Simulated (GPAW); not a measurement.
# Ta3W (Fm-3m) in GPAW: equation of state

How stiff is Ta3W in PBEsol, and what volume does it want? The cell is scaled to several volumes.

Program: GPAW 26.7.0. These are calculated values, not measurements. Logs are shortened: lines on timing, memory, paths and dates and some standing lists are left out, and cuts for length are marked. The log counts tension as positive stress, the text compression.

### Step 1. Starting point

Symmetry: Fm-3m, No. 225, cubic system. The conventional cell has a = 6.534 Å, b = 6.534 Å, c = 6.534 Å, α = 90.00°, β = 90.00°, γ = 90.00°. W (site symmetry m-3m) is surrounded by 8 Ta at 2.83 Å. Ta (site symmetry m-3m) has 8 Ta at 2.83 Å as nearest neighbours. Around Ta (site symmetry -43m) lie 4 W at 2.83 Å and 4 Ta at 2.83 Å.

The cell comes from a database or a generator and needn't be the stable form of this composition.

### Step 2. Equation of state, PBEsol

Input file run.py:

```python
from ase import Atoms
from ase.eos import EquationOfState
from ase.io import Trajectory
from ase.units import GPa
from gpaw import GPAW, PW, setup_paths

setup_paths.insert(0, '.')

atoms = Atoms(['W', 'Ta', 'Ta', 'Ta'],
              cell=[[0.0, 3.2671732, 3.2671732],
                    [3.2671732, 0.0, 3.2671732],
                    [3.2671732, 3.2671732, 0.0]],
              scaled_positions=[[0.0, 0.0, 0.0],
                                [0.5, 0.5, 0.5],
                                [0.75, 0.75, 0.75],
                                [0.25, 0.25, 0.25]],
              pbc=True)

traj = Trajectory('eos.traj', 'w')
volumes, energies = [], []
for x in [0.94, 0.96, 0.98, 1.0, 1.02, 1.04, 1.06]:
    a = atoms.copy()
    a.set_cell(atoms.cell * x**(1 / 3), scale_atoms=True)
    calc = GPAW(mode=PW(600),
                xc='PBEsol',
                kpts={'size': (7, 7, 7), 'gamma': True},
                occupations={'name': 'fermi-dirac', 'width': 0.05},
                nbands=48,
                convergence={'density': 1e-05, 'energy': 1e-05},
                maxiter=150,
                txt=f'eos-{x:.2f}.txt')
    a.calc = calc
    energies.append(a.get_potential_energy(force_consistent=True))
    volumes.append(a.get_volume())
    p = -a.get_stress()[:3].mean() / GPa
    calc.write(f'eos-{x:.2f}.gpw')
    traj.write(a)
    print(f'{x:.2f} {volumes[-1]:10.4f} A^3 {energies[-1]:14.6f} eV {p:9.3f} GPa', flush=True)

v0, e0, B = EquationOfState(volumes, energies, eos='birchmurnaghan').fit()
print(f'V0 = {v0:.4f} A^3, E0 = {e0:.6f} eV, B0 = {B / GPa:.2f} GPa')
```

Potentials or basis: PAW data sets generated in the run's folder for this functional, pw.

Command:

```console
$ gpaw-setup -f PBEsol Ta W
$ OMP_NUM_THREADS=1 python run.py
```

The program printed:

```text
__  _  _
 | _ |_)|_||  |
 |__||  | ||/\| - 26.7.0

Input parameters:
  mode=PW(ecut=600.0),
  convergence={'density': 1e-05, 'energy': 1e-05},
  kpts=MonkhorstPack(size=(7, 7, 7), gamma=True),
  maxiter=150,
  nbands=48,
  occupations=Occupations(name='fermi-dirac', width=0.05),
  xc=XC(name='PBEsol')

Diagonalizing LCAO Hamiltonian
Converting LCAO to pw mode

                      Ta

                 Ta

            Ta

       W

Atoms  # Å, Bohr magnetons
|   | symbol |        x |        y |        z |    initial magnetic moments |
|---|--------|----------|----------|----------|-----------------------------|
| 0 |      W | 0.000000 | 0.000000 | 0.000000 | ( 0.0000,  0.0000,  0.0000) |
| 1 |     Ta | 3.200477 | 3.200477 | 3.200477 | ( 0.0000,  0.0000,  0.0000) |
| 2 |     Ta | 4.800716 | 4.800716 | 4.800716 | ( 0.0000,  0.0000,  0.0000) |
| 3 |     Ta | 1.600239 | 1.600239 | 1.600239 | ( 0.0000,  0.0000,  0.0000) |

Unit cell  # Å
| periodic |        x |        y |        z |  lengths |    angles |
|----------|----------|----------|----------|----------|-----------|
|      yes | 0.000000 | 3.200477 | 3.200477 | 4.526159 | 60.000000 |
|      yes | 3.200477 | 0.000000 | 3.200477 | 4.526159 | 60.000000 |
|      yes | 3.200477 | 3.200477 | 0.000000 | 4.526159 | 60.000000 |

Number of symmetries: 48
Symmetry operations  # r_c * U_cc + t_c -> r_c
|    | kind |            matrix            |
|----|------|------------------------------|
|  0 |  σ   |  1, 0, 0,  1, 0,-1,  1,-1, 0 |
|  1 |  C2  |  1, 0, 0,  1,-1, 0,  1, 0,-1 |
|  2 |  E   |  1, 0, 0,  0, 1, 0,  0, 0, 1 |
|  3 |  σ   |  1, 0, 0,  0, 0, 1,  0, 1, 0 |
|  4 |  C4  |  1, 0,-1,  1, 0, 0,  1,-1, 0 |
|  5 |  S6  |  1, 0,-1,  1,-1, 0,  1, 0, 0 |
|  6 |  σ   |  1, 0,-1,  0, 1,-1,  0, 0,-1 |
|  7 |  C3  |  1, 0,-1,  0, 0,-1,  0, 1,-1 |
|  8 |  S6  |  1,-1, 0,  1, 0, 0,  1, 0,-1 |
|  9 |  C4  |  1,-1, 0,  1, 0,-1,  1, 0, 0 |
| 10 |  C3  |  1,-1, 0,  0,-1, 1,  0,-1, 0 |
| 11 |  σ   |  1,-1, 0,  0,-1, 0,  0,-1, 1 |
| 12 |  σ   |  0, 1, 0,  1, 0, 0,  0, 0, 1 |
| 13 |  C4  |  0, 1, 0,  0, 1,-1, -1, 1, 0 |
| 14 |  C3  |  0, 1, 0,  0, 0, 1,  1, 0, 0 |
| 15 |  S6  |  0, 1, 0, -1, 1, 0,  0, 1,-1 |
| 16 |  C2  |  0, 1,-1,  1, 0,-1,  0, 0,-1 |
| 17 |  σ   |  0, 1,-1,  0, 1, 0, -1, 1, 0 |
| 18 |  S4  |  0, 1,-1,  0, 0,-1,  1, 0,-1 |
| 19 |  C4  |  0, 1,-1, -1, 1, 0,  0, 1, 0 |
| 20 |  C3  |  0, 0, 1,  1, 0, 0,  0, 1, 0 |
| 21 |  σ   |  0, 0, 1,  0, 1, 0,  1, 0, 0 |
| 22 |  S6  |  0, 0, 1,  0,-1, 1, -1, 0, 1 |
| 23 |  C4  |  0, 0, 1, -1, 0, 1,  0,-1, 1 |
| 24 |  S4  |  0, 0,-1,  1, 0,-1,  0, 1,-1 |
| 25 |  C3  |  0, 0,-1,  0, 1,-1,  1, 0,-1 |
| 26 |  C2  |  0, 0,-1,  0,-1, 0, -1, 0, 0 |
| 27 |  S6  |  0, 0,-1, -1, 0, 0,  0,-1, 0 |
| 28 |  S4  |  0,-1, 1,  1,-1, 0,  0,-1, 0 |
| 29 |  C4  |  0,-1, 1,  0, 0, 1, -1, 0, 1 |
| 30 |  C2  |  0,-1, 1,  0,-1, 0,  1,-1, 0 |
| 31 |  σ   |  0,-1, 1, -1, 0, 1,  0, 0, 1 |
| 32 |  C3  |  0,-1, 0,  1,-1, 0,  0,-1, 1 |
| 33 |  S6  |  0,-1, 0,  0, 0,-1, -1, 0, 0 |
| 34 |  S4  |  0,-1, 0,  0,-1, 1,  1,-1, 0 |
| 35 |  C2  |  0,-1, 0, -1, 0, 0,  0, 0,-1 |
| 36 |  C2  | -1, 1, 0,  0, 1, 0,  0, 1,-1 |
| 37 |  S6  | -1, 1, 0,  0, 1,-1,  0, 1, 0 |
| 38 |  S4  | -1, 1, 0, -1, 0, 1, -1, 0, 0 |
| 39 |  C3  | -1, 1, 0, -1, 0, 0, -1, 0, 1 |
[... 62 lines left out ...]
    compensation charges:
      type: gauss
      rc: 0.40  # [Å]
      lmax: 2
    cutoffs:
      filter: 2.36  # [Å]
      core: 3.02  # [Å]
    projectors
    | kind |    occ | energy [eV] | rcut [Å] |
    |------|--------|-------------|----------|
    |   5s |  2.000 |     -78.864 |    1.344 |
    |   6s |  2.000 |      -5.730 |    1.344 |
    |   5p |  6.000 |     -43.252 |    1.355 |
    |   6p |  0.000 |      -1.338 |    1.355 |
    |   5d |  4.000 |      -4.526 |    1.228 |
    |    d |        |      22.686 |    1.228 |

    Using partial waves for W as LCAO basis

  Ta:
    name:    Tantalum
    Z:       73.0
    valence: 13
    core:    60
    charge:  0.0  # [|e|]
    compensation charges:
      type: gauss
      rc: 0.42  # [Å]
      lmax: 2
    cutoffs:
      filter: 2.36  # [Å]
      core: 3.45  # [Å]
    projectors
    | kind |    occ | energy [eV] | rcut [Å] |
    |------|--------|-------------|----------|
    |   5s |  2.000 |     -72.818 |    1.365 |
    |   6s |  2.000 |      -5.457 |    1.365 |
    |   5p |  6.000 |     -39.444 |    1.349 |
    |   6p |  0.000 |      -1.369 |    1.349 |
    |   5d |  3.000 |      -3.632 |    1.307 |
    |    d |        |      23.579 |    1.307 |

    Using partial waves for Ta as LCAO basis

Reference energy: -1710781.192101  # eV

eigensolver:
  PPCG
  Converge bands: occupied
  niter=2

density mixing:
  MSR1-Mixer
  Pratt-step length: 0.05
  Maximum mixing coefficient: 0.75
  Old densities: 10
  SVD Regularization: 0.005
  Good broyden scale: 1.0
  Trust region scale: 1.0
  Backstep threshold: 4.0
  History deletion threshold: 6.0
  Fourier metric: weight=20.0, sigma=0.015

occupation numbers:
  Fermi-Dirac:
    width: 0.0500  # eV

poisson solver:
  ecut: 4800.0  # eV

xc functional:
  name: PBEsol with 2 nearest neighbor stencil

convergence criteria:
- Maximum integral of absolute [dens]ity change: 1e-05 electrons / valence electron
- Maximum [total energy] change in last 3 cyles: 1e-05 eV / valence electron
- Maximum integral of absolute [eigenst]ate change: 4e-08 eV^2 / valence electron
maximum number of iterations: 150

SCF iterations
|iter     | |      energy | eigst |  dens |
|---------|-|-------------|-------|-------|
|iter:   1| |  -44.847767 | +0.11 |       |
|iter:   2| |  -44.783427 | -2.39 | -1.32 |
|iter:   3| |  -44.284161 | -1.39 | -1.34 |
|iter:   4| |  -44.314465 | -2.90 | -1.97 |
|iter:   5| |  -44.283710 | -3.32 | -1.98 |
|iter:   6| |  -44.291988 | -3.93 | -2.32 |
|iter:   7| |  -44.290595 | -4.46 | -2.65 |
|iter:   8| |  -44.290607 | -6.58 | -3.72 |
|iter:   9| |  -44.290610c| -7.31 | -4.04 |
|iter:  10| |  -44.290610c| -8.48c| -5.32c|

Converged in 10 steps
Energy contributions relative to reference atoms: (reference = -1710781.192101)

Energy contributions:
  Kinetic:          51.286775
  Coulomb:         -49.770082
  Zero:             -0.848257
  External:          0.000000
  Xc:              -44.939115
  Entropy:          -0.039859
  Spinorbit:         0.000000
  ----------------------------
  Free energy:     -44.310539
  Extrapolated:    -44.290610

dipole moment: (-23.896977, -23.896977, -23.896977)  # |e|*Ang

Fermi level: 13.034
Eigenvalues  # (at kpt = [0.000, 0.000, 0.000])
| band index |      eig [eV] | occ [0-2] |
|------------|---------------|-----------|
|          0 |       -59.788 |     2.000 |
|        ... |               |           |
|         17 |         8.555 |     2.000 |
|         18 |         8.555 |     2.000 |
|         19 |        11.458 |     2.000 |
|         20 |        11.458 |     2.000 |
|         21 |        11.458 |     2.000 |
|         22 |        11.644 |     2.000 |
[... 8 lines left out ...]
|         31 |        18.066 |     0.000 |
|         32 |        18.633 |     0.000 |
|        ... |               |           |
|         47 |        26.944 |     0.000 |

No gap
No difference between direct/indirect transitions

Stress tensor  # eV/Ang^3
|         x |         y |         z |
|-----------|-----------|-----------|
| -0.064445 | -0.000000 |  0.000000 |
| -0.000000 | -0.064445 |  0.000000 |
|  0.000000 |  0.000000 | -0.064445 |

# Writing to eos-0.94.gpw (mode='')
```

eos-0.96.txt:

```text
SCF iterations
|iter     | |      energy | eigst |  dens |
|---------|-|-------------|-------|-------|
|iter:   1| |  -44.944295 | +0.10 |       |
|iter:   2| |  -44.875796 | -2.41 | -1.31 |
|iter:   3| |  -44.353345 | -1.37 | -1.33 |
|iter:   4| |  -44.386086 | -2.84 | -1.96 |
|iter:   5| |  -44.349283 | -3.28 | -1.95 |
[... 43 lines left out ...]
|         31 |        17.629 |     0.000 |
|         32 |        18.178 |     0.000 |
|        ... |               |           |
|         47 |        26.344 |     0.000 |

No gap
No difference between direct/indirect transitions

Stress tensor  # eV/Ang^3
|         x |         y |         z |
|-----------|-----------|-----------|
| -0.030017 | -0.000000 |  0.000000 |
| -0.000000 | -0.030017 |  0.000000 |
|  0.000000 |  0.000000 | -0.030017 |

# Writing to eos-0.96.gpw (mode='')
```

It took 5.6 min on 1 thread of Arm Neoverse V2, shared host; peak memory 0.36 GiB.

Results:

* Equilibrium volume: 17.07 Å³/atom
* Bulk modulus: 236 GPa
* Pressure derivative of the bulk modulus: 3.6

Energy against volume, from the lowest point:
| volume (Å³/atom) | energy (meV/atom) |
| --- | --- |
| 16.391 | 21.37 |
| 16.740 | 4.95 |
| 17.089 | 0.00 |
| 17.438 | 5.52 |
| 17.786 | 20.59 |
| 18.135 | 44.33 |
| 18.484 | 75.93 |

The run has no spin-orbit coupling, so splittings on Ta, W are missing.
